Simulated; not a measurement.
# Hf3Ge: a trial structure relaxed

Where does Hf3Ge go from the start given, structure listed in a database for this formula (I4/mmm, No. 139)?

Computed with an electronic-structure code (DFT PBE, scalar-relativistic, plane waves, PAW, unless a step's input says otherwise).

**1. Starting point**

Symmetry: I4/mmm, No. 139, tetragonal system. The conventional cell has a = 4.188 Å, b = 4.188 Å, c = 9.276 Å, α = 90.00°, β = 90.00°, γ = 90.00°. Hf (site symmetry -4m2) has 8 Hf at 2.96 to 3.12 Å and 4 Ge at 3.12 Å as nearest neighbours. Hf (site symmetry 4/mmm) has 4 Ge at 2.96 Å and 8 Hf at 3.12 Å as nearest neighbours. Ge (site symmetry 4/mmm) has 12 Hf at 2.96 to 3.12 Å as nearest neighbours.

As a file:

```xyz
4
Lattice="-2.0940 2.0940 4.6381 2.0940 -2.0940 4.6381 2.0940 2.0940 -4.6381" Properties=species:S:1:pos:R:3 pbc="T T T"
Hf    0.0000    2.0940    2.3190
Hf    2.0940    0.0000    2.3190
Hf    0.0000    0.0000    4.6381
Ge    0.0000    0.0000    0.0000
```

**2. Probe: one point at the start**

input.yaml reads:

```yaml
crystal:
  lattice:
    - [-2.093974, 2.093974, 4.63807]
    - [2.093974, -2.093974, 4.63807]
    - [2.093974, 2.093974, -4.63807]
  atoms:
    - { symbol: Hf, position: [0.75, 0.25, 0.5] }
    - { symbol: Hf, position: [0.25, 0.75, 0.5] }
    - { symbol: Hf, position: [0.5, 0.5, 0.0] }
    - { symbol: Ge, position: [0.0, 0.0, 0.0] }
basis:
  ecutwfc: 420
kpoints:
  mp_grid: { grid: [6, 6, 6] }
hamiltonian:
  xc: pbe
scf:
  occupations: { method: gaussian, width: 0.1 }
  lower_state_search: "off"
output:
  forces: true
  stress: true
  eigenvalues: true
```

Command:

```sh
> dft run input.yaml --threads 1 --pin off --max-ram 2560MiB --backend cpu --events-out ev --progress --plain --runs-dir out
```

The log of the run (excerpt; [...] marks lines left out):

```text
[...]
SCF converged after 9 iterations
Free energy (F): -51460.065007 eV
[...]
E sigma→0 (E₀):  -51460.059055 eV
Entropy (-TS):   -0.011905 eV (-2.976 meV/atom)
Fermi energy:    19.074231 eV
[...]
--- Forces (eV/Å), atoms counted from 1 ---
  atom   1  Hf    -0.00000000     0.00000000     0.00000000
  atom   2  Hf     0.00000000     0.00000000     0.00000000
  atom   3  Hf     0.00000000     0.00000000     0.00000000
  atom   4  Ge     0.00000000     0.00000000    -0.00000000
[...]
--- Stress (GPa, compression-positive) ---
        0.219993       0.000000      -0.000000
        0.000000       0.219993       0.000000
        0.000000      -0.000000       0.047013
  P = ⅓ Tr σ = 0.1623 GPa (1.623 kbar)
--- Band table (eV; the first three rows and the last of 30) ---
[...]
```

It took 9.9 s on 1 thread of Arm Neoverse V1, shared host; peak memory 0.43 GiB.

Read-out: pressure 0.2 GPa, largest force 0.00 eV/Å, gap on this mesh none (metal). By this gap the next run takes a mesh of 16×16×16.

**3. Full relaxation**

input.yaml, as its differences from that of step 2:

```diff
@@ -13,3 +13,3 @@
 kpoints:
-  mp_grid: { grid: [6, 6, 6] }
+  mp_grid: { grid: [16, 16, 16] }
 hamiltonian:
@@ -18,3 +18,2 @@
   occupations: { method: gaussian, width: 0.1 }
-  lower_state_search: "off"
 output:
@@ -23 +22,6 @@
   eigenvalues: true
+relax:
+  adjacent_minimum: "off"
+  f_tol: 0.01
+  max_steps: 80
+  cell: { stress_tol: 0.05 }
```

Command:

```sh
> dft run input.yaml --threads 1 --pin off --max-ram 2560MiB --backend cpu --events-out ev --progress --plain --runs-dir out
```

The log of the run:

```text
Warning: RAYON_NUM_THREADS=1 ignored (pool sized by the plan → 1); use --threads N
Engine: dft, aarch64-unknown-linux-gnu
Pseudopotentials: kind: paw
Pseudopotential: Hf, paw, valence charge 26, recommended cutoff 420 eV (normal), Hf.paw
Pseudopotential: Ge, paw, valence charge 14, recommended cutoff 420 eV (normal), Ge.paw
Functional definition: PBE
  parameter kappa = 0.804
  parameter beta = 0.06672455060314922
  exchange = pbe_x(kappa = kappa, mu = beta*pi^2/3)
  correlation = pbe_c(beta = beta)
Crystal: 4 atoms, lattice volume = 81.347 Å³
Basis set: ecut = 420 eV, 1555 PW (Γ), exchange–correlation on 80×80×80 points (8 copies of the dense FFT grid, shifted against one another)
Bands: 56, of which v1, the nominal top of the filled ones, is band 46 counted from 1 (45 counted from 0)
Symmetry: 16 space group operations
Space group: I4/mmm (ITA 139), of the structure as read, at distance tolerance 4.3e-5 Å
k-points: 349 of 4096
Non-local potential: Hf, projectors of the file, l = 0: 3, l = 1: 2, l = 2: 2, l = 3: 3
Non-local potential: Ge, projectors of the file, l = 0: 2, l = 1: 2, l = 2: 3, l = 3: 1
PAW form: soft (Blöchl's): semilocal exchange-correlation on the pseudo side does not see the compensation charge
PAW one-centre angular grid: Hf, 590 points (default); XC on 64 Gauss nodes
PAW one-centre angular grid: Ge, 590 points (default); XC on 64 Gauss nodes
Initial density: superposition of atomic densities (neutral atoms: chi_scale 0, normalization atom), corrected by the library's trained network
Initial wavefunctions: pseudopotential atomic-orbital guess
Functional: x = pbe(κ = 0.804, μ = 0.2195149727645171), c = pbe(β = 0.06672455060314922)
SCF iter   1: F=—  HF=-51460.068069 eV  |F-HF|=—  |Δ(HF+E_count)|=         —  Δρ=4.46e-3  dr2=1.21e-2  ethr=1.77e-3  ⟨swp⟩=5.5  Hψ=58787  notcnv=0  defer=47
preconditioner: auto → Kerker (q_TF=auto, 2.785 Å⁻¹)  [metal: Δε(μ)=0.005 eV  Ē_g=18.344 eV  σ=0.100 eV  W_gap=0.03  n_scr=32 (ndim 8)  ℏωp=38.2 eV  f_vac=0.000  D(μ)=2.21/eV (n_scr^D=14)]
SCF iter   2: F=—  HF=-51460.068092 eV  |F-HF|=—  |Δ(HF+E_count)|=   2.35e-5  Δρ=2.74e-3  dr2=4.20e-3  ethr=1.31e-5  ⟨swp⟩=2.0  Hψ=25296  notcnv=0  defer=60
SCF iter   3: F=—  HF=-51460.068343 eV  |F-HF|=—  |Δ(HF+E_count)|=   2.51e-4  Δρ=5.88e-4  dr2=2.63e-4  ethr=4.56e-6  ⟨swp⟩=2.0  Hψ=28660  notcnv=0  defer=60
SCF iter   4: F=—  HF=-51460.068147 eV  |F-HF|=—  |Δ(HF+E_count)|=   1.97e-4  Δρ=3.03e-4  dr2=8.21e-5  ethr=2.86e-7  ⟨swp⟩=2.0  Hψ=34758  notcnv=0  defer=60
SCF iter   5: F=—  HF=-51460.068142 eV  |F-HF|=—  |Δ(HF+E_count)|=   4.14e-6  Δρ=1.03e-4  dr2=6.76e-6  ethr=8.93e-8  ⟨swp⟩=2.0  Hψ=30760  notcnv=0  defer=60
SCF iter   6: F=—  HF=-51460.068140 eV  |F-HF|=—  |Δ(HF+E_count)|=   2.51e-6  Δρ=4.49e-5  dr2=1.35e-6  ethr=7.35e-9  ⟨swp⟩=2.0  Hψ=30970  notcnv=0  defer=60
SCF iter   7: F=—  HF=-51460.068140 eV  |F-HF|=—  |Δ(HF+E_count)|=   4.18e-7  Δρ=1.61e-5  dr2=2.47e-7  ethr=1.46e-9  ⟨swp⟩=2.0  Hψ=34714  notcnv=0  defer=60
SCF iter   8: F=—  HF=-51460.068140 eV  |F-HF|=—  |Δ(HF+E_count)|=   3.86e-8  Δρ=8.27e-6  dr2=5.79e-8  ethr=1.09e-10  ⟨swp⟩=8.8  Hψ=90816  notcnv=0
SCF iter   9: F=-51460.068140 eV  HF=-51460.068140 eV  |F-HF|=3.64e-9  |Δ(HF+E_count)|=   9.40e-8  Δρ=3.19e-6  dr2=1.22e-8  ethr=6.30e-11  ⟨swp⟩=5.1  Hψ=72318  notcnv=0
SCF 1 converged in 9 iterations: F = -51460.068140 eV  dr2 = 1.22e-8
relax step   1: F+E_penalty+E_count = -51460.06814022 eV  Δ(F+E_penalty+E_count) = +0.000e0 eV  max|allowed force component| = 4.337e-18 eV/Å  Δτ_max = 0.0000 Å  P = +0.109 GPa  Ω = 81.347 Å³  (9 SCF iters, dr2 threshold 1.00e-7 eV, accepted)
Crystal: 4 atoms, lattice volume = 81.569 Å³
Initial density: handed on by an earlier stage of this run
Initial wavefunctions: those handed on with the density
iter 1 solved again at ethr=1.15e-7 eV; its pass at ethr=3.10e-3 eV (dr2=1.06e-4 eV) is discarded
SCF iter   1: F=—  HF=-51460.068042 eV  |F-HF|=—  |Δ(HF+E_count)|=         —  Δρ=2.41e-4  dr2=1.01e-4  ethr=1.15e-7  ⟨swp⟩=2.0  Hψ=81449  notcnv=0
preconditioner: auto → Kerker (q_TF=auto, 2.784 Å⁻¹)  [metal: Δε(μ)=0.005 eV  Ē_g=18.348 eV  σ=0.100 eV  W_gap=0.03  n_scr=32 (ndim 8)  ℏωp=38.1 eV  f_vac=0.000  D(μ)=2.26/eV (n_scr^D=14)]
SCF iter   2: F=—  HF=-51460.068029 eV  |F-HF|=—  |Δ(HF+E_count)|=   1.35e-5  Δρ=1.47e-4  dr2=3.97e-5  ethr=1.09e-7  ⟨swp⟩=2.0  Hψ=20297  notcnv=0
SCF iter   3: F=—  HF=-51460.068019 eV  |F-HF|=—  |Δ(HF+E_count)|=   9.32e-6  Δρ=5.26e-5  dr2=3.43e-6  ethr=4.32e-8  ⟨swp⟩=2.0  Hψ=31347  notcnv=0
SCF iter   4: F=—  HF=-51460.068017 eV  |F-HF|=—  |Δ(HF+E_count)|=   2.05e-6  Δρ=1.80e-5  dr2=2.89e-7  ethr=3.73e-9  ⟨swp⟩=2.0  Hψ=31383  notcnv=0
SCF iter   5: F=-51460.068017 eV  HF=-51460.068017 eV  |F-HF|=1.99e-7  |Δ(HF+E_count)|=   3.71e-8  Δρ=9.09e-6  dr2=9.09e-8  ethr=1.55e-10  ⟨swp⟩=5.2  Hψ=77450  notcnv=0
SCF 2 converged in 5 iterations: F = -51460.068017 eV  dr2 = 9.09e-8
relax step   2: F+E_penalty+E_count = -51460.06801700 eV  Δ(F+E_penalty+E_count) = +1.232e-4 eV  max|allowed force component| = 4.770e-18 eV/Å  Δτ_max = 0.0000 Å  P = -0.191 GPa  Ω = 81.569 Å³  energy of the carried Pulay correction = -6.262e-5 eV  (5 SCF iters, dr2 threshold 1.43e-7 eV, rejected (line search))
Crystal: 4 atoms, lattice volume = 81.429 Å³
iter 1 solved again at ethr=4.34e-8 eV; its pass at ethr=3.10e-3 eV (dr2=4.00e-5 eV) is discarded
SCF iter   1: F=—  HF=-51460.068196 eV  |F-HF|=—  |Δ(HF+E_count)|=         —  Δρ=1.41e-4  dr2=3.75e-5  ethr=4.34e-8  ⟨swp⟩=2.0  Hψ=80949  notcnv=0
preconditioner: auto → Kerker (q_TF=auto, 2.784 Å⁻¹)  [metal: Δε(μ)=0.010 eV  Ē_g=18.347 eV  σ=0.100 eV  W_gap=0.06  n_scr=32 (ndim 8)  ℏωp=38.2 eV  f_vac=0.000  D(μ)=2.27/eV (n_scr^D=14)]
SCF iter   2: F=—  HF=-51460.068198 eV  |F-HF|=—  |Δ(HF+E_count)|=   2.43e-6  Δρ=8.55e-5  dr2=1.45e-5  ethr=4.08e-8  ⟨swp⟩=2.0  Hψ=20459  notcnv=0
SCF iter   3: F=—  HF=-51460.068189 eV  |F-HF|=—  |Δ(HF+E_count)|=   9.38e-6  Δρ=3.47e-5  dr2=1.49e-6  ethr=1.58e-8  ⟨swp⟩=2.0  Hψ=31331  notcnv=0
SCF iter   4: F=—  HF=-51460.068189 eV  |F-HF|=—  |Δ(HF+E_count)|=   3.16e-7  Δρ=1.05e-5  dr2=1.02e-7  ethr=1.62e-9  ⟨swp⟩=2.0  Hψ=31423  notcnv=0
SCF iter   5: F=—  HF=-51460.068189 eV  |F-HF|=—  |Δ(HF+E_count)|=   1.67e-8  Δρ=4.49e-6  dr2=2.29e-8  ethr=1.11e-10  ⟨swp⟩=2.0  Hψ=35603  notcnv=0
SCF iter   6: F=—  HF=-51460.068189 eV  |F-HF|=—  |Δ(HF+E_count)|=   2.17e-8  Δρ=3.06e-6  dr2=8.08e-9  ethr=2.49e-11  ⟨swp⟩=2.0  Hψ=35710  notcnv=0
SCF iter   7: F=—  HF=-51460.068189 eV  |F-HF|=—  |Δ(HF+E_count)|=   3.14e-9  Δρ=5.77e-7  dr2=5.03e-10  ethr=8.78e-12  ⟨swp⟩=2.0  Hψ=35619  notcnv=0
SCF iter   8: F=—  HF=-51460.068189 eV  |F-HF|=—  |Δ(HF+E_count)|=  2.91e-11  Δρ=4.50e-7  dr2=1.88e-10  ethr=1.00e-12  ⟨swp⟩=2.0  Hψ=35592  notcnv=0
SCF iter   9: F=—  HF=-51460.068189 eV  |F-HF|=—  |Δ(HF+E_count)|=  1.31e-10  Δρ=1.41e-7  dr2=2.22e-11  ethr=1.00e-12  ⟨swp⟩=4.1  Hψ=85826  notcnv=0
SCF iter  10: F=-51460.068189 eV  HF=-51460.068189 eV  |F-HF|=7.28e-12  |Δ(HF+E_count)|=  2.91e-11  Δρ=5.19e-8  dr2=2.79e-12  ethr=1.00e-12  ⟨swp⟩=4.9  Hψ=69634  notcnv=0
SCF 3 converged in 10 iterations: F = -51460.068189 eV  dr2 = 2.79e-12
relax step   3: F+E_penalty+E_count = -51460.06818929 eV  Δ(F+E_penalty+E_count) = -4.907e-5 eV  max|allowed force component| = 1.388e-17 eV/Å  Δτ_max = 0.0000 Å  P = -0.002 GPa  Ω = 81.429 Å³  energy of the carried Pulay correction = -2.357e-5 eV  (10 SCF iters, accepted)
Initial wavefunctions: pseudopotential atomic-orbital guess (no wavefunctions were taken with the density)
iter 1 solved again at ethr=6.01e-9 eV; its pass at ethr=3.10e-3 eV (dr2=5.53e-6 eV) is discarded
SCF iter   1: F=—  HF=-51460.068186 eV  |F-HF|=—  |Δ(HF+E_count)|=         —  Δρ=1.05e-4  dr2=1.86e-7  ethr=6.01e-9  ⟨swp⟩=4.1  Hψ=126804  notcnv=0
preconditioner: auto → Kerker (q_TF=auto, 2.784 Å⁻¹)  [metal: Δε(μ)=0.010 eV  Ē_g=18.348 eV  σ=0.100 eV  W_gap=0.06  n_scr=32 (ndim 8)  ℏωp=38.2 eV  f_vac=0.000  D(μ)=2.27/eV (n_scr^D=14)]
SCF iter   2: F=—  HF=-51460.068208 eV  |F-HF|=—  |Δ(HF+E_count)|=   2.22e-5  Δρ=5.37e-5  dr2=4.85e-8  ethr=2.03e-10  ⟨swp⟩=1.7  Hψ=22766  notcnv=0
SCF iter   3: F=—  HF=-51460.068215 eV  |F-HF|=—  |Δ(HF+E_count)|=   6.66e-6  Δρ=1.88e-6  dr2=6.64e-10  ethr=5.27e-11  ⟨swp⟩=2.2  Hψ=28106  notcnv=0
SCF iter   4: F=-51460.068215 eV  HF=-51460.068215 eV  |F-HF|=2.18e-11  |Δ(HF+E_count)|=   3.13e-9  Δρ=8.92e-8  dr2=3.10e-12  ethr=1.00e-12  ⟨swp⟩=7.7  Hψ=107403  notcnv=0
SCF 4 converged in 4 iterations: F = -51460.068215 eV  dr2 = 3.10e-12
relax step   4: F+E_penalty+E_count = -51460.06821509 eV  Δ(F+E_penalty+E_count) = -2.581e-5 eV  max|allowed force component| = 1.388e-17 eV/Å  Δτ_max = 0.0000 Å  P = -0.002 GPa  Ω = 81.429 Å³  stress off target by 3.21e-3 GPa  SCF on the basis re-selected at this cell (its energy is not comparable with the rows above)  (4 SCF iters)
basis re-selected at this cell: Δ(F+E_penalty+E_count) = -2.581e-5 eV, ΔP = -0.000 GPa vs the last step (what re-selecting the basis moved, of the pressure what is left beyond the Pulay correction that the steps carried, after the strain that the cell walked since its last selection, with what the two solves' SCF thresholds leave and, on support functions, any second-order correction that the steps lacked; it is no measure of the basis error at this ecutwfc). This SCF's stress stands 3.21e-3 GPa from its target on what of the cell is left free (relax.cell.stress_tol is 5.00e-2 GPa) and its largest allowed force component is 1.39e-17 eV/Å (relax.f_tol is 1.00e-2 eV/Å): within both
SCF converged after 4 iterations
Free energy (F): -51460.068215 eV
Harris-Foulkes:  -51460.068215 eV  (|F-HF|=2.18e-11)
Internal energy: -51460.056851 eV  (E = F + TS)
E sigma→0 (E₀):  -51460.062533 eV
Entropy (-TS):   -0.011364 eV (-2.841 meV/atom)
Fermi energy:    19.107904 eV
--- Per-component energies (eV) ---
  E_band       = 45.955873
  E_kinetic    = 1386.991264
  E_local      = -17356.839547  (includes V_loc(G=0)·N_el)
  E_nonlocal   = -3314.027017
  E_hartree    = 8122.041275
  E_xc         = -977.166607
  E_vxc        = -865.179396  (∫ρ·V_xc dr)
  E_paw        = -22804.541712  (= ΣΔE_a)
  E_vpaw       = 3950.927881  (= ΣTr[D̂ρ^β])
  E_aug_tail   = 0.000331  (compensation charges beyond the density's cutoff)
  E_ewald      = -16516.514839
  E_smearing   = -0.011364  (= −TS)
  E_closure    = -0.000000  (closes the sum)
  Σ components = -51460.068215   (vs F -51460.068215, Δ=0.00e0)
--- Forces (eV/Å), atoms counted from 1 ---
  atom   1  Hf    -0.00000000     0.00000000     0.00000000
  atom   2  Hf     0.00000000     0.00000000    -0.00000000
  atom   3  Hf     0.00000000     0.00000000     0.00000000
  atom   4  Ge    -0.00000000     0.00000000     0.00000000
  max |Σ_I F_I| component: 1.04e-17 eV/Å
--- Stress (GPa, compression-positive) ---
       -0.003205       0.000000      -0.000000
        0.000000      -0.003205       0.000000
       -0.000000       0.000000      -0.000544
  P = ⅓ Tr σ = -0.0023 GPa (-0.023 kbar)
--- Band table (eV; the first three rows and the last of 349) ---
  k-point 0: bands = ["-42.9124", "-42.6897", "-42.5993", "-11.8123", "-11.6933", "-11.6933", "-11.6461", "-11.6461", "-11.3563", "-11.1186", "-10.9428", "-10.9428", "-5.2949", "-5.2874", "-5.2818", "-5.2818", "-5.2805", "7.0417", "7.0417", "7.1166", "7.1256", "7.1590", "7.1590", "7.1682", "7.3228", "7.3304", "7.3304", "7.3427", "7.3549", "7.3603", "7.3603", "7.3622", "7.3899", "7.4084", "7.4084", "7.4188", "7.4212", "7.4212", "8.8328", "14.9712", "15.7742", "16.9146", "16.9146", "17.5389", "18.2159", "18.6305", "19.3710", "19.5778", "19.5778", "21.2976", "21.4312", "23.0407", "23.0407", "23.1518", "23.1717", "23.1717"]
  k-point 1: bands = ["-42.9122", "-42.6881", "-42.6011", "-11.8105", "-11.7013", "-11.6945", "-11.6466", "-11.6185", "-11.3518", "-11.1206", "-10.9751", "-10.9405", "-5.2944", "-5.2871", "-5.2819", "-5.2818", "-5.2803", "7.0415", "7.0418", "7.1167", "7.1257", "7.1587", "7.1589", "7.1683", "7.3236", "7.3304", "7.3322", "7.3442", "7.3559", "7.3592", "7.3609", "7.3615", "7.3892", "7.4062", "7.4096", "7.4174", "7.4178", "7.4223", "8.9059", "15.0347", "15.8227", "16.5466", "16.8634", "17.6534", "18.3412", "18.5656", "19.3672", "19.6137", "19.6921", "21.2553", "21.5598", "22.6285", "23.0260", "23.0452", "23.2449", "23.9293"]
  k-point 2: bands = ["-42.9114", "-42.6836", "-42.6062", "-11.8083", "-11.7231", "-11.6978", "-11.6442", "-11.5395", "-11.3400", "-11.1271", "-11.0664", "-10.9340", "-5.2934", "-5.2862", "-5.2822", "-5.2817", "-5.2797", "7.0411", "7.0421", "7.1170", "7.1258", "7.1577", "7.1587", "7.1687", "7.3255", "7.3304", "7.3375", "7.3481", "7.3560", "7.3591", "7.3593", "7.3626", "7.3874", "7.4000", "7.4083", "7.4131", "7.4137", "7.4255", "9.1159", "15.0728", "15.9537", "16.0566", "16.7546", "17.8487", "18.4489", "18.6711", "18.8715", "19.6350", "20.3081", "21.0941", "21.8058", "22.3853", "22.8691", "23.1006", "23.3977", "24.7982"]
  k-point 348: bands = ["-42.9072", "-42.6952", "-42.5993", "-11.8298", "-11.8298", "-11.5457", "-11.4928", "-11.4928", "-11.4112", "-11.3489", "-10.9558", "-10.9558", "-5.2949", "-5.2873", "-5.2832", "-5.2832", "-5.2826", "7.0421", "7.0421", "7.1218", "7.1289", "7.1606", "7.1606", "7.1691", "7.3183", "7.3313", "7.3313", "7.3495", "7.3536", "7.3598", "7.3598", "7.3651", "7.3877", "7.4085", "7.4085", "7.4188", "7.4193", "7.4193", "9.7011", "13.1093", "15.7054", "16.7010", "17.4209", "17.4209", "17.9542", "18.4901", "18.4901", "18.9915", "20.3994", "21.4855", "22.7489", "22.7894", "22.7894", "23.9196", "24.3500", "24.3500"]
--- Relaxed structure (3 steps of the walk, 2 accepted, 1 SCFs on fresh bases) ---
  F+E_penalty+E_count = -51460.06821509 eV   max|allowed force component| = 1.388e-17 eV/Å   (the final SCF, on the basis selected at the relaxed cell)
  cell:  # Å, volume = 81.4295 Å³
    - [-2.0937437894795856, 2.0937437894795856, 4.643812654711471]
    - [2.0937437894795856, -2.0937437894795856, 4.643812654711471]
    - [2.0937437894795856, 2.0937437894795856, -4.643812654711471]
  atoms:
    - { symbol: Hf, position: [0.75, 0.24999999999999994, 0.49999999999999994] }
    - { symbol: Hf, position: [0.24999999999999994, 0.75, 0.49999999999999994] }
    - { symbol: Hf, position: [0.5, 0.5, -5.209026586159949e-37] }
    - { symbol: Ge, position: [-4.49096063589056e-38, -5.1421499280946906e-36, -5.187059534453596e-36] }
```

Run time: 7 min. Hardware: 1 thread of Arm Neoverse V1, shared host; peak memory 1.2 GiB.

Relaxation path:

```csv
step,E - E(step 1) (eV/cell),largest force component (eV/Å),pressure (GPa),volume (Å³)
1,0.0000,0.0000,0.11,81.35
2,0.0001,0.0000,-0.19,81.57
3,0.0000,0.0000,0.00,81.43
4,-0.0001,0.0000,0.00,81.43
```

Step 1 is the start. Step 4 repeats the geometry before it on a plane-wave basis chosen anew for that cell, so its energy need not be comparable with the rows above. Step 2 was tried and not accepted.

Lengths and angles in the start's conventional setting:

|  | before | after | change |
| --- | --- | --- | --- |
| a (Å) | 4.188 | 4.187 | 0.0 % |
| b (Å) | 4.188 | 4.187 | 0.0 % |
| c (Å) | 9.276 | 9.288 | +0.1 % |
| volume (Å³/atom) | 20.34 | 20.36 | +0.1 % |
| shortest distance (Å) | 2.961 | 2.961 | 0.0 % |
| space group (0.01 Å) | I4/mmm | I4/mmm | same |

The run keeps the 16 symmetry operations of the start, so it could not have lowered the symmetry.

**4. Changed: occupations.width 0.05, chi_scale 0.1**

input.yaml reads:

```yaml
crystal:
  lattice:
    - [-2.0937437895, 2.0937437895, 4.6438126547]
    - [2.0937437895, -2.0937437895, 4.6438126547]
    - [2.0937437895, 2.0937437895, -4.6438126547]
  atoms:
    - { symbol: Hf, position: [0.75, 0.25, 0.5] }
    - { symbol: Hf, position: [0.25, 0.75, 0.5] }
    - { symbol: Hf, position: [0.5, 0.5, 0.0] }
    - { symbol: Ge, position: [0.0, 0.0, 0.0] }
basis:
  ecutwfc: 420
kpoints:
  mp_grid: { grid: [16, 16, 16] }
hamiltonian:
  xc: pbe
scf:
  occupations: { method: gaussian, width: 0.05 }
  initial_density: { chi_scale: 0.1 }
output:
  forces: true
  eigenvalues: true
  stress: true
```

Command:

```sh
> dft run input.yaml --threads 1 --pin off --max-ram 2560MiB --backend cpu --events-out ev --progress --plain --runs-dir out
```

The log of the run (excerpt; [...] marks lines left out):

```text
Warning: RAYON_NUM_THREADS=1 ignored (pool sized by the plan → 1); use --threads N
[...]
Pseudopotentials: kind: paw
Pseudopotential: Hf, paw, valence charge 26, recommended cutoff 420 eV (normal), Hf.paw
Pseudopotential: Ge, paw, valence charge 14, recommended cutoff 420 eV (normal), Ge.paw
Functional definition: PBE
[...]
Crystal: 4 atoms, lattice volume = 81.429 Å³
Basis set: ecut = 420 eV, 1555 PW (Γ), exchange–correlation on 80×80×80 points (8 copies of the dense FFT grid, shifted against one another)
Bands: 56, of which v1, the nominal top of the filled ones, is band 46 counted from 1 (45 counted from 0)
Symmetry: 16 space group operations
Space group: I4/mmm (ITA 139), of the structure as read, at distance tolerance 4.3e-5 Å
k-points: 349 of 4096
[...]
SCF iter   1: F=—  HF=-51462.093182 eV  |F-HF|=—  |Δ(HF+E_count)|=         —  Δρ=5.77e-2  dr2=6.80e0  ethr=3.10e-3  ⟨swp⟩=4.5  Hψ=57175  notcnv=0  defer=99
[...]
SCF iter  11: F=-51460.064056 eV  HF=-51460.064056 eV  |F-HF|=3.16e-8  |Δ(HF+E_count)|=   5.80e-8  Δρ=5.86e-6  dr2=3.40e-8  ethr=1.09e-10  ⟨swp⟩=11.1  Hψ=89992  notcnv=0
[...]
SCF converged after 11 iterations
Free energy (F): -51460.064056 eV
[...]
E sigma→0 (E₀):  -51460.062705 eV
Entropy (-TS):   -0.002702 eV (-0.676 meV/atom)
Fermi energy:    19.110702 eV
[...]
--- Forces (eV/Å), atoms counted from 1 ---
  atom   1  Hf     0.00000000    -0.00000000     0.00000000
  atom   2  Hf     0.00000000    -0.00000000     0.00000000
  atom   3  Hf     0.00000000     0.00000000     0.00000000
  atom   4  Ge     0.00000000     0.00000000     0.00000000
[...]
--- Stress (GPa, compression-positive) ---
       -0.022861       0.000000       0.000000
        0.000000      -0.022861       0.000000
        0.000000       0.000000       0.043173
  P = ⅓ Tr σ = -0.0008 GPa (-0.008 kbar)
--- Band table (eV; the first three rows and the last of 349) ---
[...]
```

Wall time 2 min (1 thread of Arm Neoverse V1, shared host); peak memory 1.2 GiB.

```
    run     ending       energy change  pressure (GPa)  gap (eV)  force (eV/Å)  cycles   time
 step 3  converged                   0             0.0      0.00          0.00       -  7 min
variant  converged  0.0 meV/atom (σ→0)             0.0      0.00          0.00      11  2 min
```

Changing the smearing and start leaves the energy as it was (0.0 meV/atom).

**5. Results**

Formation energies count from the elements, computed with the same settings in runs not shown here.

| quantity | value |
| --- | --- |
| cell (conventional) | a = 4.187 Å, b = 4.187 Å, c = 9.288 Å, α = 90.00°, β = 90.00°, γ = 90.00° |
| space group | I4/mmm (No. 139) |
| volume | 20.36 Å³/atom |
| gap on the mesh | none (metal) |
| formation energy from the elements | -0.249 eV/atom |

What this shows: The space group stayed I4/mmm, and from the first guess the volume went from 20.34 to 20.36 Å³/atom. With -0.25 eV/atom it lies under the elements, which doesn't yet make it stable against other compounds of them. The runs treat Hf without spin-orbit coupling.
